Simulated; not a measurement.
**SiO2: gradients and densities at the nuclei**

Aim: the electric field gradients, contact densities and, where there is spin, contact fields at the nuclei of SiO2, and how far they depend on positions and on the level of theory. The cell is a computed entry of the Materials Project. Planned: a single point, then r2SCAN, then a check of total_charge.

Method: DFT, PBE, plane-wave PAW, default files, scalar-relativistic, as far as a step names no other.

**1. The starting structure**

Symmetry: Ima2, No. 46, orthorhombic system. The conventional cell has a = 9.879 Å, b = 8.516 Å, c = 5.101 Å, α = 90.00°, β = 90.00°, γ = 90.00°. Si (site symmetry 1) has 4 O at 1.60 to 1.62 Å as nearest neighbours. O (site symmetry 1) has 2 Si at 1.61 to 1.62 Å as nearest neighbours. O (site symmetry 2) has 2 Si at 1.60 Å as nearest neighbours. O (site symmetry m) has 2 Si at 1.62 Å as nearest neighbours.

Structure file:

```cif
data_structure
_symmetry_space_group_name_H-M 'P 1'
_symmetry_Int_Tables_number 1
_cell_length_a 7.0025
_cell_length_b 7.0025
_cell_length_c 7.0025
_cell_angle_alpha 90.282
_cell_angle_beta 105.096
_cell_angle_gamma 137.276
_cell_volume 214.59
loop_
_atom_site_label
_atom_site_type_symbol
_atom_site_fract_x
_atom_site_fract_y
_atom_site_fract_z
_atom_site_occupancy
Si1 Si 0.14907 0.59266 0.74242 1
Si2 Si 0.85024 0.40665 0.25758 1
Si3 Si 0.14907 0.90665 0.05640 1
Si4 Si 0.85024 0.09266 0.94360 1
O1 O 0.07824 0.35203 0.84824 1
O2 O 0.93769 0.93769 0.00000 1
O3 O 0.50379 0.85203 0.77380 1
O4 O 0.50379 0.23000 0.15176 1
O5 O 0.87752 0.22555 0.15196 1
O6 O 0.07359 0.72555 0.84804 1
O7 O 0.93769 0.43769 0.50000 1
O8 O 0.07824 0.73000 0.22620 1
```

**2. Gradients at the starting positions**

Input file input.yaml:

```yaml
crystal:
  lattice:
    - [-4.9393256506, 4.2581887039, 2.5507244675]
    - [4.9393256506, -4.2581887039, 2.5507244675]
    - [4.9393256506, 4.2581887039, -2.5507244675]
  atoms:
    - { symbol: Si, position: [0.14906601, 0.59266364, 0.74242086] }
    - { symbol: Si, position: [0.85024278, 0.40664515, 0.25757914] }
    - { symbol: Si, position: [0.14906601, 0.90664515, 0.05640237] }
    - { symbol: Si, position: [0.85024278, 0.09266364, 0.94359763] }
    - { symbol: O, position: [0.0782351, 0.35203353, 0.84823876] }
    - { symbol: O, position: [0.93768742, 0.93768742, 0.0] }
    - { symbol: O, position: [0.50379477, 0.85203353, 0.77379843] }
    - { symbol: O, position: [0.50379477, 0.22999634, 0.15176124] }
    - { symbol: O, position: [0.87751537, 0.22555494, 0.15196043] }
    - { symbol: O, position: [0.07359451, 0.72555494, 0.84803957] }
    - { symbol: O, position: [0.93768742, 0.43768742, 0.5] }
    - { symbol: O, position: [0.0782351, 0.72999634, 0.22620157] }
kpoints:
  mp_grid: { grid: [5, 5, 5] }
scf:
  occupations: { method: fermi_dirac, width: 0.02 }
hamiltonian:
  xc: pbe
  pseudopotentials: { kind: paw }
output:
  forces: true
  stress: true
  populations: true
  efg: { quadrupole_moments_barn: { O: -0.02558 }, contact_densities: true }
```

Started as:

```bash
$ dft run input.yaml --threads 1 --pin off --max-ram 2560MiB --backend cpu --events-out ev --progress --plain --runs-dir out
```

The program printed:

```text
Warning: RAYON_NUM_THREADS=1 ignored (pool sized by the plan → 1); use --threads N
Engine: dft, aarch64-unknown-linux-gnu
Pseudopotentials: kind: paw
Pseudopotential: Si, paw, valence charge 4, recommended cutoff 420 eV (normal), Si.paw
Pseudopotential: O, paw, valence charge 6, recommended cutoff 420 eV (normal), O.paw
Functional definition: PBE
  parameter kappa = 0.804
  parameter beta = 0.06672455060314922
  exchange = pbe_x(kappa = kappa, mu = beta*pi^2/3)
  correlation = pbe_c(beta = beta)
Crystal: 12 atoms, lattice volume = 214.593 Å³
Basis set: ecut = 420 eV, 4207 PW (Γ), exchange–correlation on 96×96×96 points (8 copies of the dense FFT grid, shifted against one another)
Bands: 44, of which v1, the nominal top of the filled ones, is band 32 counted from 1 (31 counted from 0)
Symmetry: 4 space group operations
Space group: Ima2 (ITA 46), of the structure as read, at distance tolerance 6.0e-5 Å
k-points: 27 of 125 (time reversal used)
Non-local potential: Si, projectors of the file, l = 0: 2, l = 1: 2, l = 2: 2
Non-local potential: O, projectors of the file, l = 0: 2, l = 1: 2, l = 2: 1
PAW form: soft (Blöchl's): semilocal exchange-correlation on the pseudo side does not see the compensation charge
PAW one-centre angular grid: Si, 110 points (default); XC on 64 Gauss nodes
PAW one-centre angular grid: O, 110 points (default); XC on 64 Gauss nodes
Initial density: superposition of atomic densities (neutral atoms: chi_scale 0, normalization atom), corrected by the library's trained network
Initial wavefunctions: pseudopotential atomic-orbital guess
Functional: x = pbe(κ = 0.804, μ = 0.2195149727645171), c = pbe(β = 0.06672455060314922)
SCF iter   1: F=—  HF=-7096.259220 eV  |F-HF|=—  |Δ(HF+E_count)|=         —  Δρ=1.37e-3  dr2=4.03e-3  ethr=1.77e-3  ⟨swp⟩=7.9  Hψ=6455  notcnv=0  defer=22
preconditioner: auto → Resta (q_TF=auto, 2.230 Å⁻¹)  ε∞=2.5  [insulator: Δε(μ)=5.755 eV  Ē_g=16.485 eV  σ=0.020 eV  W_gap=1.00  n_scr=40 (ndim 8)  ℏωp=20.3 eV  f_vac=0.356  D(μ)=0.00/eV (n_scr^D=0)  ε∞_Penn≈2.5  vacuum switching on, ρ_ref=2.0e-2 e/Å³]
SCF iter   2: F=—  HF=-7096.262230 eV  |F-HF|=—  |Δ(HF+E_count)|=   3.01e-3  Δρ=6.22e-4  dr2=5.84e-4  ethr=6.30e-6  ⟨swp⟩=3.5  Hψ=2464  notcnv=0  defer=134
SCF iter   3: F=—  HF=-7096.263372 eV  |F-HF|=—  |Δ(HF+E_count)|=   1.14e-3  Δρ=2.53e-4  dr2=1.36e-4  ethr=9.12e-7  ⟨swp⟩=3.0  Hψ=1985  notcnv=0  defer=134
SCF iter   4: F=—  HF=-7096.263459 eV  |F-HF|=—  |Δ(HF+E_count)|=   8.68e-5  Δρ=6.04e-5  dr2=6.41e-6  ethr=2.13e-7  ⟨swp⟩=2.0  Hψ=1830  notcnv=0  defer=134
SCF iter   5: F=—  HF=-7096.263150 eV  |F-HF|=—  |Δ(HF+E_count)|=   3.09e-4  Δρ=2.60e-5  dr2=8.61e-7  ethr=1.00e-8  ⟨swp⟩=2.0  Hψ=1822  notcnv=0  defer=134
SCF iter   6: F=-7096.263150 eV  HF=-7096.263150 eV  |F-HF|=6.33e-9  |Δ(HF+E_count)|=   1.14e-7  Δρ=6.31e-6  dr2=5.92e-8  ethr=1.56e-10  ⟨swp⟩=11.6  Hψ=6638  notcnv=0
SCF 1 converged in 6 iterations: F = -7096.263150 eV  dr2 = 5.92e-8
SCF converged after 6 iterations
Free energy (F): -7096.263150 eV
Harris-Foulkes:  -7096.263150 eV  (|F-HF|=6.33e-9)
Internal energy: -7096.263150 eV  (E = F + TS)
E sigma→0 (E₀):  -7096.263150 eV
Fermi energy:    2.402351 eV
--- Per-component energies (eV) ---
  E_band       = -469.504826
  E_kinetic    = 1612.112190
  E_local      = -5973.481324  (includes V_loc(G=0)·N_el)
  E_nonlocal   = 481.383967
  E_hartree    = 2333.042039
  E_xc         = -817.195655
  E_vxc        = -948.508218  (∫ρ·V_xc dr)
  E_paw        = -3325.675809  (= ΣΔE_a)
  E_vpaw       = -307.128573  (= ΣTr[D̂ρ^β])
  E_aug_tail   = 0.020888  (compensation charges beyond the density's cutoff)
  E_ewald      = -1406.469445
  E_smearing   = -0.000000  (= −TS)
  E_closure    = -0.000000  (closes the sum)
  Σ components = -7096.263150   (vs F -7096.263150, Δ=0.00e0)
--- Forces (eV/Å), atoms counted from 1 ---
  atom   1  Si     0.05931229     0.05807521     0.00150462
  atom   2  Si    -0.05931229    -0.05807521     0.00150462
  atom   3  Si    -0.05931229     0.05807521     0.00150462
  atom   4  Si     0.05931229    -0.05807521     0.00150462
  atom   5  O     -0.23468147     0.17349983     0.12283371
  atom   6  O      0.00000000    -0.00000000    -0.18505324
  atom   7  O     -0.23468147    -0.17349983     0.12283371
  atom   8  O      0.23468147    -0.17349983     0.12283371
  atom   9  O     -0.00000000     0.31929056    -0.06363212
  atom  10  O      0.00000000    -0.31929056    -0.06363212
  atom  11  O      0.00000000    -0.00000000    -0.18505324
  atom  12  O      0.23468147     0.17349983     0.12283371
  max |Σ_I F_I| component: 1.74e-5 eV/Å
--- Stress (GPa, compression-positive) ---
        3.419268      -0.000000       0.000000
       -0.000000       3.597900       0.000000
        0.000000       0.000000       3.528225
  P = ⅓ Tr σ = 3.5151 GPa (35.151 kbar)
--- PAW observables at the nuclei: V_zz in 10²¹ V/m², potentials from the cell's mean, atoms counted from 1 ---
  atom   1  Si V_zz =    +0.630345   η = 0.6125   by run symmetry: allowed
            electrostatic potential = -1351.746499 V   contact ρ = 12801.071933 e/Å³
  atom   2  Si V_zz =    +0.630345   η = 0.6125   by run symmetry: allowed
            electrostatic potential = -1351.746499 V   contact ρ = 12801.071933 e/Å³
  atom   3  Si V_zz =    +0.630345   η = 0.6125   by run symmetry: allowed
            electrostatic potential = -1351.746499 V   contact ρ = 12801.071933 e/Å³
  atom   4  Si V_zz =    +0.630345   η = 0.6125   by run symmetry: allowed
            electrostatic potential = -1351.746499 V   contact ρ = 12801.071933 e/Å³
  atom   5  O  V_zz =    +9.225215   η = 0.1916   by run symmetry: allowed   C_q = -5.7060 MHz
            electrostatic potential = -616.094878 V   contact ρ = 2153.585717 e/Å³
  atom   6  O  V_zz =    +9.927228   η = 0.0798   by run symmetry: allowed   C_q = -6.1402 MHz
            electrostatic potential = -616.054066 V   contact ρ = 2152.884033 e/Å³
  atom   7  O  V_zz =    +9.225215   η = 0.1916   by run symmetry: allowed   C_q = -5.7060 MHz
            electrostatic potential = -616.094878 V   contact ρ = 2153.585717 e/Å³
  atom   8  O  V_zz =    +9.225215   η = 0.1916   by run symmetry: allowed   C_q = -5.7060 MHz
            electrostatic potential = -616.094878 V   contact ρ = 2153.585717 e/Å³
  atom   9  O  V_zz =    +9.298015   η = 0.1561   by run symmetry: allowed   C_q = -5.7510 MHz
            electrostatic potential = -616.083821 V   contact ρ = 2153.537360 e/Å³
  atom  10  O  V_zz =    +9.298015   η = 0.1561   by run symmetry: allowed   C_q = -5.7510 MHz
            electrostatic potential = -616.083821 V   contact ρ = 2153.537360 e/Å³
  atom  11  O  V_zz =    +9.927228   η = 0.0798   by run symmetry: allowed   C_q = -6.1402 MHz
            electrostatic potential = -616.054066 V   contact ρ = 2152.884033 e/Å³
  atom  12  O  V_zz =    +9.225215   η = 0.1916   by run symmetry: allowed   C_q = -5.7060 MHz
            electrostatic potential = -616.094878 V   contact ρ = 2153.585717 e/Å³
--- Band table (eV; the first three rows and the last of 27) ---
  k-point 0: bands = ["-19.8390", "-18.9053", "-18.4608", "-18.3439", "-17.8366", "-17.7608", "-17.7477", "-17.7338", "-8.9699", "-8.6108", "-8.0986", "-6.0655", "-5.9740", "-5.7980", "-5.7678", "-5.3424", "-3.8591", "-3.3839", "-2.9776", "-2.8293", "-2.4800", "-2.3600", "-2.3423", "-2.2575", "-1.7759", "-1.7698", "-1.5525", "-1.5424", "-1.4330", "-0.9448", "-0.8545", "-0.7286", "5.2424", "8.5223", "8.5553", "8.7385", "9.0224", "9.2125", "9.3503", "9.3864", "9.7508", "9.8051", "10.3337", "10.6266"]
  k-point 1: bands = ["-19.7961", "-19.0273", "-18.5037", "-18.2264", "-17.8214", "-17.7641", "-17.7439", "-17.7359", "-9.1633", "-8.6628", "-7.7701", "-6.1223", "-5.9280", "-5.8147", "-5.7460", "-5.3991", "-3.8345", "-3.3827", "-2.9935", "-2.8056", "-2.4983", "-2.4413", "-2.3589", "-2.2644", "-1.9406", "-1.7642", "-1.6517", "-1.5674", "-1.1756", "-0.9154", "-0.8790", "-0.6558", "5.4691", "7.8900", "8.6216", "8.8420", "9.0201", "9.1021", "9.3834", "9.6188", "9.6921", "10.0541", "10.2819", "10.6943"]
  k-point 2: bands = ["-19.6996", "-19.2231", "-18.5195", "-18.1259", "-17.7913", "-17.7637", "-17.7430", "-17.7374", "-9.3978", "-8.6656", "-7.3669", "-6.2450", "-5.8376", "-5.8181", "-5.7065", "-5.5324", "-3.7825", "-3.3864", "-2.9703", "-2.8173", "-2.6949", "-2.4592", "-2.3348", "-2.2877", "-2.0369", "-1.8692", "-1.6608", "-1.6039", "-0.9873", "-0.8970", "-0.8190", "-0.5818", "6.0567", "7.0040", "8.6178", "8.7991", "9.0061", "9.1993", "9.4567", "9.6573", "9.8942", "10.0205", "10.2817", "10.7177"]
  k-point 26: bands = ["-19.5561", "-19.2703", "-18.8952", "-17.8122", "-17.7924", "-17.7687", "-17.7459", "-17.7309", "-9.9223", "-7.9210", "-7.2493", "-6.5023", "-6.1583", "-5.8023", "-5.5383", "-5.4018", "-3.7154", "-3.4675", "-3.0332", "-2.9934", "-2.6655", "-2.5245", "-2.3866", "-2.1996", "-2.0937", "-1.9378", "-1.7324", "-1.5992", "-0.9798", "-0.8935", "-0.5491", "-0.5193", "6.6021", "7.6301", "7.8621", "7.8639", "8.8103", "8.9850", "9.5567", "9.8607", "10.1348", "10.2969", "10.6593", "10.7516"]
--- Löwdin populations: 12 sites ---
  site symbol       q [e]
     0     Si      2.1820
     1     Si      2.1820
     2     Si      2.1820
     3     Si      2.1820
     4      O      6.7989
     5      O      6.7933
     6      O      6.7989
     7      O      6.7989
     8      O      6.8027
     9      O      6.8027
    10      O      6.7933
    11      O      6.7989
  spilling = 0.013819 (of n_electrons = 64.000000)
```

Wall time 34 s (1 thread of Arm Neoverse V1, shared host); peak memory 0.49 GiB.

The run ends with gap on the mesh 5.74 eV, largest force 0.326 eV/Å, pressure 3.5 GPa.

The printed gradients, by site:

| site | atoms | first shell | V_zz (10²¹ V/m²) | η | C_Q (MHz) |
| --- | --- | --- | --- | --- | --- |
| Si | 1, 2, 3, 4 | 4 O at 1.60–1.62 Å | 0.63 | 0.61 | – |
| O5 | 5, 7, 8, 12 | 2 Si at 1.61–1.62 Å, angle 144° | 9.23 | 0.19 | -5.71 (¹⁷O) |
| O6 | 6, 11 | 2 Si at 1.60 Å, angle 157° | 9.93 | 0.08 | -6.14 (¹⁷O) |
| O9 | 9, 10 | 2 Si at 1.62 Å, angle 147° | 9.30 | 0.16 | -5.75 (¹⁷O) |

C_Q = eQV_zz/h, which is 24.18 MHz for Q = 1 b and V_zz = 10²¹ V/m²; η = (V_xx − V_yy)/V_zz. Quadrupole moments are those of Pyykkö's year-2017 table. A dash under C_Q marks elements without a common quadrupolar isotope.

Direction of the V_zz axis (Cartesian unit vector):

```csv
site,atom,x,y,z
Si,1,-0.70,0.72,0.01
O5,5,0.00,-0.56,0.83
O6,6,-0.59,0.81,0.00
O9,9,1.00,0.00,0.00
```

(Continued in part 2 of 3.)
